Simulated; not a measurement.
## Te2Au: computed properties

Level of theory: DFT PBE, scalar-relativistic, plane waves, PAW.

Settings: cutoff 420 eV, Γ-centred mesh 12×12×8 on the computed 3-atom cell, Gaussian smearing of 0.10 eV; no spin polarisation.

The structure is relaxed at this level of theory with its symmetry kept. Whether it is the stable form of this composition wasn't checked.

```cif
data_structure
_symmetry_space_group_name_H-M 'P-3m1'
_symmetry_Int_Tables_number 164
_cell_length_a 4.2235
_cell_length_b 4.2235
_cell_length_c 5.1803
_cell_angle_alpha 90.000
_cell_angle_beta 90.000
_cell_angle_gamma 120.000
_cell_volume 80.03
loop_
_atom_site_label
_atom_site_type_symbol
_atom_site_symmetry_multiplicity
_atom_site_Wyckoff_symbol
_atom_site_fract_x
_atom_site_fract_y
_atom_site_fract_z
_atom_site_occupancy
Te1 Te 2 d 0.66667 0.33333 0.28866 1
Au1 Au 1 a 0.00000 0.00000 0.00000 1
```

```
Space group                                                       : P-3m1 (No. 164)
Volume per atom                                                   : 26.68 Å³
Formation energy from the elements' standard states (uncorrected) : -0.071 eV/atom
Kohn–Sham band gap                                                : none (metal)
Density of states at the Fermi level                              : 1.28 states/eV per cell
Löwdin character within 0.5 eV of the Fermi level                 : Te 5p 78 %, Au 5d 12 %, unprojected 5 %
Bulk modulus                                                      : 66 GPa
Its pressure derivative                                           : 5.6
Bader charges (e)                                                 : Te (2 in the cell) 0.15, Au (1 in the cell) -0.30
```

Spin-orbit coupling is left out, which matters for the bands of heavy elements.

Time and hardware: 11 of the runs behind this took 5.2 to 79 s of wall time each (median 66 s), on one thread of Arm Neoverse V1 (where recorded). Of these: PBE fixed-volume relaxation (7 runs), 60 to 79 s each; PBE cell relaxation, 72 s; PBE single point, 76 s. Launch command of the longest: `dft run input.yaml --threads 1 --pin off --max-ram 2560MiB --backend cpu --events-out ev --progress --plain --runs-dir out`. This isn't a like-for-like benchmark. Some hosts were shared with other jobs. The program was a development build.
